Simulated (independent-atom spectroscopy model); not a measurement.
Calculated for a thin film: kinematic factor at the mean atomic weight, Rutherford cross section in the laboratory frame with L'Ecuyer screening, area = atoms × cross section. Energy loss, isotope splitting and nuclear resonances are left out, resolution is ideal, and atoms about as light as the ion give no peak. Conditions: 0.2 MeV ¹H ions, scattering angle 170°.

Question: Which composition gives this spectrum?

```
energy (keV)  relative intensity
       111.9                0.69
       155.7                 5.0
       196.2               100.0
```

In this model the signal per atom, relative to the largest, is 0.00137 for the peak at 111.9, 0.0101 for the peak at 155.7, 1.00 for the peak at 196.2.

A. Li₄Bi₂O₅
B. Li₄Bi₃O₈
C. Li₆Bi₂O₇
D. Li₅BiO₅

Answer: D. Assignments: 111.9 Li, 155.7 O, 196.2 Bi. Intensity over signal per atom gives Li 0.69/0.00137 ≈ 500, O 5.0/0.0101 ≈ 500, Bi 100.0/1.00 ≈ 100, in the ratio 5 : 5 : 1.
